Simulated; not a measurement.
AsP: convergence with smearing width

Crystal: AsP.

```
CELL_PARAMETERS angstrom
1.84263 1.06384 3.32627
-1.84263 1.06384 3.32627
0.00000 -2.12769 3.32627
ATOMIC_POSITIONS crystal
As 0.77252 0.77252 0.77252
P 0.22748 0.22748 0.22748
```

The cell comes from a database or a generator and needn't be the stable form of this composition.

```yaml
Program: an electronic-structure code
Task: convergence study
Functional: PBEsol
Potentials_or_basis: built-in PAW earlier set
Cutoff: 580 eV
Density_cutoff: 2320 eV
k_mesh: 7 × 7 × 7
Occupations: methfessel-paxton, width 0.3 eV
Spin: no spin polarisation
```

These are the settings of the first run; the series varies smearing width, with any setting tied to it.

Hardware: 2 threads of Intel(R) Xeon(R) Processor @ 2.50GHz (Skylake/Cascade Lake) (shared host).

| smearing width | energy less the tightest run, at zero smearing (meV/atom) | largest force (eV/Å) | SCF cycles | CPU time (s) | peak memory (GiB) |
| --- | --- | --- | --- | --- | --- |
| 0.3 eV | 0.20 | 0.092 | 6 | 7.7 | 0.41 |
| 0.2 eV | 0.21 | 0.082 | 7 | 7.9 | 0.41 |
| 0.15 eV | 0.12 | 0.081 | 7 | 7.4 | 0.41 |
| 0.1 eV | 0.02 | 0.082 | 7 | 8.4 | 0.41 |
| 0.05 eV | 0.00 | 0.082 | 7 | 8.1 | 0.41 |
| 0.025 eV | 0.00 | 0.082 | 7 | 8.5 | 0.41 |
| 0.01 eV | 0.00 | 0.082 | 7 | 7.4 | 0.41 |
| 0.005 eV | 0.00 | 0.082 | 7 | 8.5 | 0.41 |

Against the tightest run, the energy stays within 1 meV/atom from 0.3 eV on; the largest force stays within 0.005 eV/Å from 0.2 eV on. The tightest run that finished is the yardstick and may itself not be fully converged.

Caveat, for the tightest run too: the PAW data sets come from PBE, with cores solved anew for the run's functional, which leaves a small shift of forces and pressure.
